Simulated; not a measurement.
## In on a Zn site in ZnO

Level of theory: PBE, collinear spin where a state has unpaired electrons to hold, scalar-relativistic; plane waves to 420 eV (PAW set soft_2), k-mesh 2×2×2 shifted by half a step.

The relaxed host crystal (Kohn–Sham gap 0.74 eV over the whole zone):

```cif
data_structure
_symmetry_space_group_name_H-M 'P 1'
_symmetry_Int_Tables_number 1
_cell_length_a 3.2794
_cell_length_b 3.2794
_cell_length_c 5.2932
_cell_angle_alpha 90.000
_cell_angle_beta 90.000
_cell_angle_gamma 120.000
_cell_volume 49.30
loop_
_atom_site_label
_atom_site_type_symbol
_atom_site_fract_x
_atom_site_fract_y
_atom_site_fract_z
_atom_site_occupancy
Zn1 Zn 0.66667 0.33333 0.50060 1
Zn2 Zn 0.33333 0.66667 0.00060 1
O1 O 0.66667 0.33333 0.87971 1
O2 O 0.33333 0.66667 0.37971 1
```

Supercell of 36 atoms, rows of the matrix [[1,2,1],[-2,-1,1],[1,-1,1]] times the cell vectors; In on a Zn site at (0.667, 0.333, 0.501) in fractions of the cell above. Atoms are relaxed at the host's cell; charged cells sit in a uniform background.

Distances from the In atom (Å), by shell of the perfect crystal:

```
shell      perfect crystal            charge +1  charge 0
  4 O                 2.00                 2.08      2.10
12 Zn  3.27 (3.25 to 3.28)  3.32 (3.30 to 3.33)      3.32
  1 O                 3.29                 3.22      3.24
```

| charge | moment of the cell (μB) | moment on In (μB) | gap of the cell on the mesh (eV) | carriers |
| --- | --- | --- | --- | --- |
| +1 | 0.00 | 0.00 | 1.84 | none in the bands |
| 0 | 0.50 | 0.01 | 0.00 | in a band of the host or near its edge |

On this mesh the host's own supercell has a gap of 1.98 eV.

At charge 0 a carrier lies in a band of the host or at its edge (levels aligned by the semicore states), so it isn't shown to be bound to the defect (semilocal functionals spread carriers too far and can miss a bound one), and no level is taken from that state.

Question: Which charge does the defect take as the Fermi level crosses the gap?

Answer: No transition between neighbouring charges can be given. At the conduction band bottom the charges +1 and 0 tie once band filling is counted. Lowest charge for a Fermi level at the valence band top: +1, at mid gap: +1 (among the charges +1, 0). With the Fermi level at the valence band top the state +1 costs -0.70 eV, and -0.33 eV with the Fermi level at mid gap, which lies 0.37 eV above the valence band top; atoms are taken from and to the elements' standard states, where compounds of them would form first, so a negative cost isn't reached.

No formation energy is given for the neutral state, since the neutral cell holds a carrier in a band.

Caveats: semilocal functionals make gaps too small, which shifts levels too; small supercell, so energies and levels can be off by tenths of an eV; the atoms kept the symmetry of the start, so a distorted state could lie lower.

Indium on the zinc site behaves as a donor: it keeps the trivalent, closed-shell configuration and gives its extra valence electron to the host conduction band, which is largely Zn 4s in character near its bottom. The neutral cell supports this, since its moment of 0.50 μB leaves only 0.01 μB on In, unlike a localised In 5s radical. The partial polarisation suggests band filling rather than one fully spin-polarised electron.

The four nearest oxygens move out from 2.00 to 2.08 Å in the +1 state because In³⁺ is larger than Zn²⁺. The more distant oxygen instead moves inward, to 3.22 Å, while the zinc shell moves outward, as expected around a site with excess positive charge. Adding the electron changes these distances little, so there is no sign of a strong lattice rearrangement that would trap it in the computed neutral state. Whether indium doping yields free electrons in practice also depends on compensation by acceptors such as zinc vacancies, which these results don't address.

Cost: 6 of the runs behind this took 1.7 to 59 s of wall time each (median 12 s), on 8 threads of Arm Neoverse V1. Among them: PBE single point (36 atoms), 7.4 s; PBE cell relaxation (4 atoms), 7.5 s; PBE phonon run, 17 s; PBE relaxation (2 runs, 36 atoms), 22 to 59 s each. Launch command: `dft run input.yaml --threads 8 --pin off --max-ram 16384MiB --backend cpu --events-out ev --progress --plain --runs-dir out`. Each time covers all that its run computed. The machines were shared, so the times are rough. The program was a development build.
